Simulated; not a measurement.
# SnP: bands on a fine mesh, and optics, part 2 of 2

What do the bands imply for light and for carriers? Levels are solved on a fine mesh after the ground state. Runs: cell and atoms relaxed (PAW); reference run (PAW and LAPW).

DFT PBEsol. The steps go on from the part before.

## (3) Reference run, fine mesh, PAW

input.yaml

```yaml
crystal:
  lattice:
    - [-1.91142018907, 1.91142018907, 2.96269136382]
    - [1.91142018907, -1.91142018907, 2.96269136382]
    - [1.91142018907, 1.91142018907, -2.96269136382]
  atoms:
    - { symbol: Sn, position: [-0.006446318818, -0.006446318818, 0.0] }
    - { symbol: P, position: [0.434446318818, 0.434446318818, 0.0] }
kpoints:
  mp_grid: { grid: [14, 14, 14] }
scf:
  occupations: { method: fermi_dirac, width: 0.1 }
hamiltonian:
  xc: pbesol
  pseudopotentials: { kind: paw }
output:
  forces: true
  stress: true
  eigenvalues: true
  eigenstates:
    nscf_kmesh: { grid: [20, 20, 20] }
    de_dk: true
    e_range: [-14, 14]
  optics:
    e_range: [0, 30]
    de: 0.2
    sigma: 0.2
    bands: { spectra_wanted_up_to: 30 }
    nscf_kmesh: { grid: [20, 20, 20] }
    drude_damping: 0.1
checkpoint:
  write: ck
  write_wavefunctions: false
```

The run is started by

```sh
dft run input.yaml --threads 1 --pin off --max-ram 3072MiB --backend cpu --events-out ev --progress --plain --runs-dir out
```

What it wrote:

```text
Engine: dft
Pseudopotentials: kind: paw
Pseudopotential: Sn, paw, valence charge 14, recommended cutoff 420 eV (normal), Sn.paw
Pseudopotential: P, paw, valence charge 5, recommended cutoff 420 eV (normal), P.paw
Functional definition: PBEsol
  exchange = pbesol_x
  correlation = pbesol_c
Crystal: 2 atoms, lattice volume = 43.297 Å³
Basis set: ecut = 420 eV, 853 PW (Γ), exchange–correlation on 54×54×54 points (8 copies of the dense FFT grid, shifted against one another)
Bands: 14, of which v1, the nominal top of the filled ones, is band 10 counted from 1 (9 counted from 0)
Symmetry: 8 space group operations
Space group: I4mm (ITA 107), of the structure as read, at distance tolerance 3.5e-5 Å
k-points: 244 of 2744 (time reversal used)
Non-local potential: Sn, projectors of the file, l = 0: 2, l = 1: 2, l = 2: 2, l = 3: 2
Non-local potential: P, projectors of the file, l = 0: 2, l = 1: 2, l = 2: 2
PAW form: soft (Blöchl's): semilocal exchange-correlation on the pseudo side does not see the compensation charge
PAW frozen core: Sn, regenerated for the run's functional, and the local potential with it (the file was generated under x = pbe(κ = 0.804, μ = 0.2195149727645171), c = pbe(β = 0.06672455060314922))
PAW frozen core: P, regenerated for the run's functional, and the local potential with it (the file was generated under x = pbe(κ = 0.804, μ = 0.2195149727645171), c = pbe(β = 0.06672455060314922))
PAW one-centre angular grid: Sn, 590 points (default); XC on 64 Gauss nodes
PAW one-centre angular grid: P, 110 points (default); XC on 64 Gauss nodes
Initial density: superposition of atomic densities (neutral atoms: chi_scale 0, normalization atom), corrected by the library's trained network
Initial wavefunctions: pseudopotential atomic-orbital guess
Functional: x = pbesol(κ = 0.804, μ = 0.12345679012345678), c = pbesol(β = 0.046)
SCF iter   1: F=—  HF=-6689.948444 eV  |F-HF|=—  |Δ(HF+E_count)|=         —  Δρ=4.48e-3  dr2=1.43e-2  ethr=1.77e-3  ⟨swp⟩=6.0  Hψ=21121  notcnv=0
preconditioner: auto → Kerker (q_TF=auto, 2.378 Å⁻¹)  [metal: Δε(μ)=0.018 eV  Ē_g=18.365 eV  σ=0.100 eV  W_gap=0.05  n_scr=14 (ndim 8)  ℏωp=24.6 eV  f_vac=0.000  D(μ)=0.55/eV (n_scr^D=0)]
SCF iter   2: F=—  HF=-6689.943953 eV  |F-HF|=—  |Δ(HF+E_count)|=   4.49e-3  Δρ=2.56e-3  dr2=4.33e-3  ethr=7.54e-5  ⟨swp⟩=1.8  Hψ=5730  notcnv=0
SCF iter   3: F=—  HF=-6689.942685 eV  |F-HF|=—  |Δ(HF+E_count)|=   1.27e-3  Δρ=7.54e-4  dr2=1.44e-4  ethr=2.28e-5  ⟨swp⟩=2.7  Hψ=5852  notcnv=0
SCF iter   4: F=—  HF=-6689.942609 eV  |F-HF|=—  |Δ(HF+E_count)|=   7.57e-5  Δρ=3.19e-4  dr2=3.13e-5  ethr=7.60e-7  ⟨swp⟩=2.2  Hψ=5399  notcnv=0
SCF iter   5: F=—  HF=-6689.942613 eV  |F-HF|=—  |Δ(HF+E_count)|=   3.91e-6  Δρ=1.05e-4  dr2=4.29e-6  ethr=1.65e-7  ⟨swp⟩=2.0  Hψ=5553  notcnv=0
SCF iter   6: F=—  HF=-6689.942613 eV  |F-HF|=—  |Δ(HF+E_count)|=   6.70e-7  Δρ=2.47e-5  dr2=3.14e-7  ethr=2.26e-8  ⟨swp⟩=2.1  Hψ=5740  notcnv=0
SCF iter   7: F=—  HF=-6689.942612 eV  |F-HF|=—  |Δ(HF+E_count)|=   1.07e-6  Δρ=4.43e-6  dr2=8.95e-9  ethr=1.65e-9  ⟨swp⟩=2.1  Hψ=5737  notcnv=0
SCF iter   8: F=—  HF=-6689.942612 eV  |F-HF|=—  |Δ(HF+E_count)|=   3.25e-9  Δρ=5.43e-7  dr2=9.50e-11  ethr=4.71e-11  ⟨swp⟩=2.1  Hψ=5877  notcnv=0
SCF iter   9: F=-6689.942612 eV  HF=-6689.942612 eV  |F-HF|=7.28e-12  |Δ(HF+E_count)|=  6.18e-11  Δρ=1.71e-7  dr2=7.84e-12  ethr=1.00e-12  ⟨swp⟩=8.5  Hψ=19774  notcnv=0
SCF 1 converged in 9 iterations: F = -6689.942612 eV  dr2 = 7.84e-12
NSCF: frozen V_eff on 641 k-points
Optics k sum: 0 of 641 k-points
[...]
NSCF: frozen V_eff on 641 k-points
output.optics: what the bands over the 48 summed would add to eps1, eps2 and the energy-loss function is held between a lower and an upper bound (5 Lanczos steps). eps1, eps2 and their loss function (loss_summed_bands) are given on every row as the summed bands alone make them. Along an axis, on a row where the two bounds hold the loss function to about 1 % of the greater of itself and 0.5 % of |1/eps|, its cell (loss_completed) is given, with the completed eps1 and eps2 that it is formed of (a cell that is left empty reads nan in the table and null in the record). The two bounds hold it so along every axis on all 150 rows up to 30.000 eV. The run works to bound the rows up to 30.000 eV and no higher ones: a peak of the loss function over that energy may be left empty with no warning. To have the run work for it, set output.optics.bands.spectra_wanted_up_to to a higher energy. perfect_screening_sum, loss_f_sum_n_eff and, beside carriers, perfect_screening_limit are those of loss_summed_bands: over the bounded function the two sums would run over rows that are not all bounded, and lack what the bands left out lay past the top of the energy grid. Bounded is said of the bands left out alone, which are those that the basis at basis.ecutwfc holds: it says nothing of that cutoff, of the k-point mesh, of what the sum inside its cells errs by (eps2_relative_error), of the factors of all_electron_strengths, nor of how far the SCF is converged. The bands left out are taken at the k-points, and what their mean over the points' cells stands off that by is in neither bound: the run's estimate of it, which the test of a row counts in, is 0.03 % of |eps| at the most among the values given; where the mean stood off by over 0.5 % the points' spread read 0.1 to 3 times that
SCF converged after 9 iterations
Free energy (F): -6689.942612 eV
Harris-Foulkes:  -6689.942612 eV  (|F-HF|=7.28e-12)
Internal energy: -6689.924282 eV  (E = F + TS)
E sigma→0 (E₀):  -6689.933447 eV
Entropy (-TS):   -0.018329 eV (-9.165 meV/atom)
Fermi energy:    10.063031 eV
--- Per-component energies (eV) ---
  E_band       = -72.582751
  E_kinetic    = 257.213138
  E_local      = -970.451134  (includes V_loc(G=0)·N_el)
  E_nonlocal   = 3.902778
  E_hartree    = 579.056166
  E_xc         = -440.273676
  E_vxc        = -157.735681  (∫ρ·V_xc dr)
  E_paw        = -4620.087940  (= ΣΔE_a)
  E_vpaw       = -363.624164  (= ΣTr[D̂ρ^β])
  E_aug_tail   = 0.000002  (compensation charges beyond the density's cutoff)
  E_ewald      = -1499.614554
  E_core_change = 0.330936  (= ΣΔE_core)
  E_smearing   = -0.018329  (= −TS)
  E_closure    = 0.000000  (closes the sum)
  Σ components = -6689.942612   (vs F -6689.942612, Δ=0.00e0)
--- Forces (eV/Å), atoms counted from 1 ---
  atom   1  Sn     0.00000000    -0.00000000    -0.00163683
  atom   2  P     -0.00000000     0.00000000     0.00163753
  max |Σ_I F_I| component: 7.03e-7 eV/Å
--- Stress (GPa, compression-positive) ---
       -0.002142      -0.000000       0.000000
       -0.000000      -0.002142      -0.000000
        0.000000      -0.000000      -0.003506
  P = ⅓ Tr σ = -0.0026 GPa (-0.026 kbar)
--- Band table (eV; the first three rows and the last of 244) ---
  k-point 0: bands = ["-11.4161", "-11.4083", "-11.4023", "-11.3858", "-11.3858", "-3.1811", "8.3103", "8.5665", "8.5665", "9.1162", "14.2967", "14.9894", "14.9894", "15.3084"]
  k-point 1: bands = ["-11.4151", "-11.4051", "-11.4043", "-11.3868", "-11.3842", "-3.0866", "7.1694", "8.3827", "8.9463", "9.8768", "14.0854", "14.6340", "14.9527", "15.5838"]
  k-point 2: bands = ["-11.4155", "-11.4073", "-11.3963", "-11.3896", "-11.3797", "-2.8036", "6.1099", "7.9233", "8.5046", "11.2639", "13.2136", "13.9962", "14.4015", "16.0541"]
  k-point 243: bands = ["-11.4610", "-11.4220", "-11.3898", "-11.3483", "-11.3483", "-0.6480", "3.0871", "6.4207", "6.8122", "6.8122", "12.7405", "18.1544", "18.1544", "18.2744"]
--- Fermi surface from the table of eigenstates, both spin states counted (twice the sheets' area in a run without spin) ---
  How far the three rows differ hints at the mesh's error and does not bound it.
  reading                E - E_F (eV)   area (Å⁻²)  resistivity times mean free path along x, y, z (Ω·m²), under one mean free path over the surface
  by tetrahedra                0.0337       25.378  8.8491e-16  8.8491e-16  4.3440e-15
  by the states' slopes        0.0019       24.774  9.1256e-16  9.1256e-16  4.1757e-15
  on every second point        0.0708       25.719  8.7718e-16  8.7718e-16  4.1026e-15
```

Wall time 7 min (1 thread of Arm Neoverse V1, shared host); peak memory 2 GiB.

Dielectric function (mesh 20×20×20, lines of 0.2 eV; smoothed further over energy, so single values depart from the program's file; independent particles, no excitons); n, R and the loss function are for light polarised along x:

```csv
E (eV),Re εxx,Im εxx,Re εzz,Im εzz,n,R,loss
1.0,-51.76,8.13,14.03,2.63,0.56,0.959,0.003
2.2,-3.81,45.73,25.67,32.38,4.59,0.673,0.022
3.4,-12.49,10.77,-10.22,24.65,1.41,0.722,0.040
4.6,-4.81,9.64,-6.36,8.97,1.73,0.546,0.083
5.8,-5.81,4.68,-3.53,7.65,0.91,0.646,0.084
7.0,-4.66,2.92,-4.69,3.47,0.65,0.668,0.097
8.2,-3.03,1.64,-3.08,2.35,0.46,0.660,0.138
9.4,-2.13,1.15,-2.28,1.66,0.38,0.636,0.196
10.6,-1.51,0.77,-1.69,0.95,0.31,0.631,0.268
11.8,-1.04,0.54,-1.09,0.60,0.26,0.619,0.393
13.0,-0.64,0.34,-0.70,0.44,0.20,0.619,0.637
14.2,-0.35,0.24,-0.39,0.29,0.19,0.573,1.316
15.4,-0.09,0.16,-0.14,0.24,0.22,0.459,4.799
16.6,0.12,0.13,0.05,0.17,0.39,0.208,4.151
17.8,0.27,0.10,0.25,0.09,0.53,0.097,1.131
19.0,0.39,0.08,0.39,0.06,0.63,0.053,0.514
20.2,0.54,0.05,0.54,0.05,0.73,0.024,0.169
21.4,0.70,0.06,0.71,0.08,0.84,0.008,0.130
22.6,0.75,0.13,0.73,0.15,0.87,0.007,0.221
23.8,0.82,0.25,0.81,0.26,0.92,0.007,0.345
25.0,0.75,0.23,0.75,0.22,0.88,0.009,0.369
26.2,0.75,0.23,0.75,0.24,0.87,0.010,0.381
27.4,0.79,0.17,0.79,0.18,0.90,0.006,0.263
28.6,0.85,0.15,0.86,0.17,0.93,0.003,0.205
29.8,0.85,0.13,0.84,0.15,0.92,0.003,0.173
```

Sheets of the Fermi surface:

```csv
spin,band,filled share of the zone,states (1/eV/cell),mean speed (10⁶ m/s),area (1/Å²)
both,10,0.500,0.511,1.35,12.99
```

## (4) Reference run, fine mesh, LAPW

Changes to input.yaml since step 3:

```diff
@@ -14,3 +14,3 @@
   xc: pbesol
-  pseudopotentials: { kind: paw }
+  pseudopotentials: { kind: all_electron, lapw: { basis_error: 0.001 } }
 output:
```

The run is started by

```sh
dft run input.yaml --threads 1 --pin off --max-ram 3072MiB --backend cpu --events-out ev --progress --plain --runs-dir out
```

What it wrote:

```text
LAPW: plane waves up to 7.689 Å⁻¹, error target 1.0e-3 eV per atom; small_component_spin mean_spin; P in spheres of 1.137 Å, 13 of its electrons in bands, Dirac shells []; Sn in spheres of 1.476 Å, 22 of its electrons in bands, Dirac shells [] (how accurate: hamiltonian.pseudopotentials.lapw.basis_error, Limitations)
[... 1 set-up line as earlier in the session ...]
Pseudopotentials: kind: all_electron
Pseudopotential: Sn, LAPW, valence charge 22, lapw/all_electron/scalar/gaussian/Sn, Koelling and Harmon's equation, gaussian nucleus
Pseudopotential: P, LAPW, valence charge 13, lapw/all_electron/scalar/gaussian/P, Koelling and Harmon's equation, gaussian nucleus
[... 3 set-up lines as earlier in the session ...]
Crystal: 2 atoms, lattice volume = 43.297 Å³
Basis set: ecut = 225.25199570936832 eV, 339 PW (Γ), exchange–correlation at level 2
Bands: 22, of which v1, the nominal top of the filled ones, is band 18 counted from 1 (17 counted from 0)
[... 2 set-up lines as earlier in the session ...]
k-points: 244 of 2744 (time reversal used)
Non-local potential: Sn, projectors of the file, none
Non-local potential: P, projectors of the file, none
Initial density: superposition of atomic densities (chi_scale 0.1, normalization cell, long waves kept (reshape's long-wave potential 0.00 eV rms))
Initial wavefunctions: plane waves of lowest kinetic energy (no species holds an atomic orbital)
[... 1 set-up line as earlier in the session ...]
iter 1 solved again at ethr=1.60e-3 eV; its pass at ethr=1.00e-1 eV (dr2=5.58e-1 eV) is discarded
SCF iter   1: F=—  HF=-177308.691925 eV  |F-HF|=—  |Δ(HF+E_count)|=         —  Δρ=2.73e-2  dr2=5.59e-1  ethr=1.60e-3  ⟨swp⟩=2.0  Hψ=35398  notcnv=0
preconditioner: auto → Kerker (q_TF=auto, 2.633 Å⁻¹)  [metal: Δε(μ)=0.053 eV  Ē_g=17.961 eV  σ=0.100 eV  W_gap=0.13  n_scr=14 (ndim 8)  ℏωp=24.6 eV  f_vac=0.000  D(μ)=0.60/eV (n_scr^D=0)]
SCF iter   2: F=—  HF=-177308.540682 eV  |F-HF|=—  |Δ(HF+E_count)|=   1.51e-1  Δρ=1.58e-2  dr2=1.75e-1  ethr=1.60e-3  ⟨swp⟩=2.0  Hψ=15644  notcnv=0
SCF iter   3: F=—  HF=-177308.504190 eV  |F-HF|=—  |Δ(HF+E_count)|=   3.65e-2  Δρ=7.04e-3  dr2=3.56e-2  ethr=4.99e-4  ⟨swp⟩=2.0  Hψ=15227  notcnv=0
iter 4 solved again at ethr=4.12e-6 eV; its pass at ethr=1.02e-4 eV (dr2=1.44e-3 eV) is discarded
SCF iter   4: F=—  HF=-177308.500051 eV  |F-HF|=—  |Δ(HF+E_count)|=         —  Δρ=1.62e-3  dr2=1.43e-3  ethr=4.12e-6  ⟨swp⟩=2.0  Hψ=25959  notcnv=0
the basis was enlarged: its passes take 40.7 KiB over the memory plan, 1 of 1 planned eigensolver slots
SCF iter   5: F=—  HF=-177308.498460 eV  |F-HF|=—  |Δ(HF+E_count)|=   1.59e-3  Δρ=5.63e-4  dr2=1.25e-4  ethr=4.09e-6  ⟨swp⟩=2.0  Hψ=14638  notcnv=0
SCF iter   6: F=—  HF=-177308.498523 eV  |F-HF|=—  |Δ(HF+E_count)|=   6.28e-5  Δρ=2.20e-4  dr2=2.38e-5  ethr=3.58e-7  ⟨swp⟩=2.5  Hψ=14775  notcnv=0
SCF iter   7: F=—  HF=-177308.498537 eV  |F-HF|=—  |Δ(HF+E_count)|=   1.41e-5  Δρ=5.19e-5  dr2=1.94e-6  ethr=6.79e-8  ⟨swp⟩=3.0  Hψ=15393  notcnv=0
SCF iter   8: F=—  HF=-177308.498538 eV  |F-HF|=—  |Δ(HF+E_count)|=   4.40e-7  Δρ=2.01e-5  dr2=3.20e-7  ethr=5.55e-9  ⟨swp⟩=2.8  Hψ=14928  notcnv=0
SCF iter   9: F=—  HF=-177308.498538 eV  |F-HF|=—  |Δ(HF+E_count)|=   9.36e-8  Δρ=9.11e-6  dr2=5.29e-8  ethr=9.13e-10  ⟨swp⟩=2.0  Hψ=14640  notcnv=0
SCF iter  10: F=—  HF=-177308.498538 eV  |F-HF|=—  |Δ(HF+E_count)|=   1.47e-8  Δρ=2.61e-6  dr2=2.67e-9  ethr=1.51e-10  ⟨swp⟩=2.0  Hψ=14640  notcnv=0
SCF iter  11: F=—  HF=-177308.498538 eV  |F-HF|=—  |Δ(HF+E_count)|=  7.28e-10  Δρ=8.48e-7  dr2=2.82e-10  ethr=7.63e-12  ⟨swp⟩=2.5  Hψ=14780  notcnv=0
SCF iter  12: F=—  HF=-177308.498538 eV  |F-HF|=—  |Δ(HF+E_count)|=  2.91e-11  Δρ=1.97e-7  dr2=1.92e-11  ethr=2.21e-12 (applied; sched 1.00e-12)  ⟨swp⟩=2.0  Hψ=14643  notcnv=0
SCF iter  13: F=-177308.498538 eV  HF=-177308.498538 eV  |F-HF|=1.16e-10  |Δ(HF+E_count)|=  2.91e-11  Δρ=7.47e-8  dr2=2.96e-12  ethr=2.18e-12 (applied; sched 1.00e-12)  ⟨swp⟩=2.0  Hψ=14640  notcnv=0
SCF 1 converged in 13 iterations: F = -177308.498538 eV  dr2 = 2.96e-12
NSCF: frozen V_eff on 641 k-points
the basis was enlarged: its passes take 25.1 MiB over the memory plan, 1 of 1 planned eigensolver slots
NSCF: frozen V_eff on 641 k-points
SCF converged after 13 iterations
Free energy (F): -177308.498538 eV
Harris-Foulkes:  -177308.498538 eV  (|F-HF|=1.16e-10)
Internal energy: -177308.480205 eV  (E = F + TS)
E sigma→0 (E₀):  -177308.489371 eV
Entropy (-TS):   -0.018333 eV (-9.166 meV/atom)
Fermi energy:    12.366907 eV
--- Per-component energies (eV) ---
  E_band       = -1649.350511
  E_kinetic    = 186015.501940
  E_xc         = -5038.067830
  E_electrostatic = -358285.914315  (all electrons and nuclei)
  E_smearing   = -0.018333  (= −TS)
  E_closure    = 0.000000  (closes the sum)
  E_atoms      = -177298.401755  (free atoms, spherical and without spin; not in F)
  Σ components = -177308.498538   (vs F -177308.498538, Δ=0.00e0)
  Basis errors (estimates in eV, not in F): energy 4.1e-4 per atom: plane waves 3.6e-4 (2.0e-4 summed), levels above the bands 1.4e-30, relativity 7.7e-9, radial functions 4.1e-5, core shells 8.4e-9; eigenvalues (radial functions only) 1.1e-6; not estimated: angular momenta, meshes, grids; target (lapw.basis_error) 1.0e-3; muffin-tin radii P 1.137 Å, Sn 1.476 Å
--- Forces (eV/Å), atoms counted from 1 ---
  atom   1  Sn     0.00000000    -0.00000000    -0.00061745
  atom   2  P      0.00000000     0.00000000     0.00061752
  max |Σ_I F_I| component: 7.41e-8 eV/Å
--- Stress (GPa, compression-positive) ---
        0.001177      -0.000000       0.000000
       -0.000000       0.001177      -0.000000
        0.000000      -0.000000      -0.009663
  P = ⅓ Tr σ = -0.0024 GPa (-0.024 kbar)
--- Band table (eV; the first three rows and the last of 244) ---
  k-point 0: bands = ["-155.7182", "-116.9106", "-106.4720", "-106.4720", "-106.4477", "-72.7481", "-72.7475", "-72.7475", "-9.1137", "-9.1057", "-9.1000", "-9.0832", "-9.0832", "-0.8776", "10.6129", "10.8698", "10.8698", "11.4197", "16.6012", "17.2942", "17.2942", "17.6123"]
  k-point 1: bands = ["-155.7182", "-116.9106", "-106.4720", "-106.4720", "-106.4477", "-72.7481", "-72.7475", "-72.7475", "-9.1127", "-9.1025", "-9.1020", "-9.0843", "-9.0816", "-0.7830", "9.4726", "10.6861", "11.2498", "12.1798", "16.3897", "16.9387", "17.2576", "17.8875"]
  k-point 2: bands = ["-155.7182", "-116.9106", "-106.4720", "-106.4720", "-106.4477", "-72.7481", "-72.7476", "-72.7476", "-9.1132", "-9.1050", "-9.0937", "-9.0871", "-9.0772", "-0.5000", "8.4132", "10.2268", "10.8083", "13.5670", "15.5176", "16.3007", "16.7057", "18.3570"]
  k-point 243: bands = ["-155.7182", "-116.9106", "-106.4720", "-106.4720", "-106.4477", "-72.7482", "-72.7476", "-72.7476", "-9.1587", "-9.1194", "-9.0875", "-9.0458", "-9.0458", "1.6557", "5.3922", "8.7240", "9.1161", "9.1161", "15.0447", "20.4579", "20.4579", "20.5772"]
--- Fermi surface from the table of eigenstates, both spin states counted (twice the sheets' area in a run without spin) ---
  How far the three rows differ hints at the mesh's error and does not bound it.
  reading                E - E_F (eV)   area (Å⁻²)  resistivity times mean free path along x, y, z (Ω·m²), under one mean free path over the surface
  by tetrahedra                0.0337       25.380  8.8484e-16  8.8484e-16  4.3431e-15
  by the states' slopes        0.0019       24.776  9.1251e-16  9.1251e-16  4.1755e-15
  on every second point        0.0708       25.721  8.7709e-16  8.7709e-16  4.1021e-15
```

Run time: 11 min. Hardware: 1 thread of Arm Neoverse V1, shared host; peak memory 1 GiB.

Dielectric function (mesh 20×20×20, lines of 0.2 eV; the Drude term is formed anew from the plasma energy of the Fermi-surface sheets, so it departs from the program's file; smoothed further over energy, so single values depart from the program's file; independent particles, no excitons); n, R and the loss function are for light polarised along x:

```csv
E (eV),Re εxx,Im εxx,Re εzz,Im εzz,n,R,loss
1.0,-54.82,9.64,13.92,3.65,0.65,0.955,0.003
2.2,-3.57,36.14,22.50,31.07,4.05,0.644,0.027
3.4,-12.99,11.31,-8.58,23.91,1.46,0.725,0.038
4.6,-5.70,8.71,-6.55,9.17,1.54,0.576,0.080
5.8,-5.85,5.28,-4.27,7.19,1.01,0.630,0.085
7.0,-4.72,2.95,-4.80,3.61,0.65,0.670,0.095
8.2,-3.13,1.64,-3.12,2.34,0.45,0.669,0.131
9.4,-2.20,1.15,-2.32,1.63,0.38,0.645,0.187
10.6,-1.56,0.78,-1.72,0.96,0.30,0.637,0.257
11.8,-1.09,0.53,-1.12,0.61,0.25,0.633,0.362
13.0,-0.69,0.34,-0.72,0.44,0.20,0.631,0.580
14.2,-0.38,0.24,-0.40,0.30,0.19,0.587,1.194
15.4,-0.12,0.16,-0.15,0.23,0.20,0.498,4.005
16.6,0.09,0.13,0.03,0.16,0.35,0.250,5.388
17.8,0.24,0.10,0.22,0.09,0.50,0.113,1.388
19.0,0.37,0.08,0.38,0.06,0.61,0.059,0.545
20.2,0.51,0.05,0.52,0.05,0.72,0.027,0.182
21.4,0.67,0.07,0.68,0.08,0.82,0.011,0.149
22.6,0.74,0.12,0.73,0.14,0.86,0.007,0.221
23.8,0.80,0.24,0.79,0.24,0.90,0.007,0.347
25.0,0.73,0.23,0.74,0.22,0.87,0.010,0.383
26.2,0.73,0.22,0.75,0.23,0.87,0.010,0.372
27.4,0.77,0.17,0.78,0.18,0.88,0.006,0.267
28.6,0.82,0.15,0.84,0.17,0.91,0.004,0.220
29.8,0.83,0.14,0.83,0.17,0.91,0.004,0.196
```

Sheets of the Fermi surface:

```csv
spin,band,filled share of the zone,states (1/eV/cell),mean speed (10⁶ m/s),area (1/Å²)
both,18,0.500,0.511,1.35,12.99
```

## (5) Side by side

| run | mesh | states at the Fermi level (1/eV/atom) | plasma energy x, y, z (eV) | mean speed (10⁶ m/s) |
| --- | --- | --- | --- | --- |
| reference run, PAW | 20×20×20 | 0.26 | 9.00, 9.00, 3.81 | 1.35 |
| reference run, LAPW | 20×20×20 | 0.26 | 9.00, 9.00, 3.81 | 1.35 |

## (6) Outcome

What follows sums up all 2 parts.

| quantity | value |
| --- | --- |
| states at the Fermi level (PAW) | 0.26 per eV and atom |
| bare Sommerfeld coefficient | 0.60 mJ/(K² mol of atoms) |
| plasma energy (x, y, z) | 9.0, 9.0, 3.8 eV |
| strongest local maximum of Im εxx | 2.2 eV |
| peak of the loss function along x | 15.9 eV |

It is a metal with 1 band crossing the Fermi level, 0.26 states per eV and atom there and a mean speed of 1.35 × 10⁶ m/s. These are bare band values on this mesh, without coupling to phonons. The spectra hold no excitons and no local fields. Cautions: frozen-core PAW files fitted under PBE, their cores solved anew for the functional of the run; these sums move with the mesh, by several per cent and more for small sheets.
